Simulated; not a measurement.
## Defect calculation, host GaP

Computed with DFT PBE, scalar-relativistic, plane waves, PAW. (420 eV cutoff, 2×2×2 k-mesh, Gaussian smearing of 0.01 eV, collinear spin)

Host crystal, relaxed:

```
CELL_PARAMETERS angstrom
3.88110 0.00000 0.00000
-1.94055 3.36113 0.00000
0.00000 0.00000 6.39383
ATOMIC_POSITIONS crystal
Ga 0.66667 0.33333 0.49995
Ga 0.33333 0.66667 0.99995
P 0.66667 0.33333 0.87405
P 0.33333 0.66667 0.37405
```

Supercell of 48 atoms, rows in host cell vectors: -2 0 -1; 2 2 -1; 0 -2 -1. Atoms relax at the host's cell, keeping the symmetry that the supercell leaves at the site. The cell is small, so energies carry finite-size errors of tenths of an eV. The host's Kohn–Sham gap is 1.29 eV. Atoms are taken from and returned to the elements' standard states. Charged cells are corrected for image charges with the computed static dielectric tensor (mean 12.4) and aligned with the host's potential at far atoms (alignment terms reach 0.11 eV). No band-filling term is added, and the Fermi level counts from the host's valence band top.

The defect is a foreign atom on a Ga site at (0.667, 0.333, 0.500) of the host cell.

```json
{"charge": "+1", "E_f at the valence band top (eV)": "1.81", "over the neutral state (eV)": "0.16", "moment (μB)": "1.25", "largest move (Å)": "0.15", "atoms near the site": "3 P at 2.23 Å, 1 P at 2.24 Å"}
{"charge": "0", "E_f at the valence band top (eV)": "1.65", "over the neutral state (eV)": "0.00", "moment (μB)": "2.25", "largest move (Å)": "0.13", "atoms near the site": "3 P at 2.25 Å, 1 P at 2.27 Å"}
{"charge": "-1", "E_f at the valence band top (eV)": "2.00", "over the neutral state (eV)": "0.35", "moment (μB)": "2.00", "largest move (Å)": "0.17", "atoms near the site": "3 P at 2.25 Å, 1 P at 2.26 Å"}
```

Among the charges computed the stable one is 0 at the valence band top, changing to -1 at 0.35 eV. In charge +1 the extra carrier would gain by moving to a band edge of the host, so it isn't bound in the gap. In charge +1 the cell has partly filled bands: a level of the defect may be part filled, the carrier may sit in the host's bands, or levels may cross between the k points, so transitions that involve it are doubtful. Fractional moments come from partly filled bands of the small cell.

Problem. Which element is it? Judge by the nearest distance in charge 0 and covalent radii.
A. Ni
B. Ag
C. Os
D. Sc
E. O

Solution. A. The nearest neighbour is P at 2.25 Å, and the summed covalent radii with P are 2.52 Å for Ag, 2.31 Å for Ni, 1.73 Å for O, 2.51 Å for Os, 2.77 Å for Sc, so Ni fits best. Bonds can miss such sums by a tenth of an ångström or more.

Cost: 4 runs of about 88 core-minutes in all, on Arm Neoverse V1 (shared hosts).